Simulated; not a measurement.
One structure, 3 elements: TiNi, TiPd, TiPt

Plane-wave DFT with scalar-relativistic PAW potentials, cutoff 420 eV, Γ-centred meshes chosen by cell and gap, Gaussian smearing with energies taken to zero width. Every cell was relaxed (cell and atoms) in a run of its own, within the symmetry of its start. Functional: LDA.

All members share space group Pm-3m and the same sites; only the element on one set of sites changes (Ni, Pd, Pt). Members needn't be the stable form of their composition. Energies over the elements, where given, are against the elements' standard states in the same functional (H₂, N₂, O₂ and halogens uncorrected, Hg as a solid). The first member:

Space group Pm-3m (No. 221). a = 2.938 Å, b = 2.938 Å, c = 2.938 Å, α = 90.00°, β = 90.00°, γ = 90.00°
| atom | site | symmetry | x | y | z |
| --- | --- | --- | --- | --- | --- |
| Ti | 1b | m-3m | 0.5000 | 0.5000 | 0.5000 |
| Ni | 1a | m-3m | 0.0000 | 0.0000 | 0.0000 |

```csv
compound,V (Å³/atom),a (Å),energy over elements (eV/atom)
TiNi,12.68,2.938,-0.380
TiPt,15.10,3.114,-0.796
```

Problem. Predict the member with Pd.

Solution. V (Å³/atom) 14.91, a (Å) 3.101, energy over elements (eV/atom) -0.490. Interpolating linearly in period between Ni and Pt would give 13.89 Å³/atom (6.9 % too small), with -0.588 eV/atom over the elements. Over the whole series the volume grows at each step down the group; all are metallic on the mesh; binding against the elements strengthens. Pt is hardly larger than Pd here (15.10 against 14.91 Å³/atom), as one expects from the lanthanide contraction and relativistic shrinking of 6s.

Spin-orbit coupling is left out, which matters for the bands of heavy elements. Spin polarisation was left out, and a magnetic state may lie lower.

Run times: 7 timed runs behind this took 0.62 to 29 s of wall time each (median 6.3 s), on 1 to 4 threads of various Arm Neoverse processors (where recorded). Launch command of the longest: `dft run input.yaml --threads 1 --pin off --max-ram 2560MiB --backend cpu --events-out ev --progress --plain --runs-dir out`. Some hosts were shared, and the program was a development build.
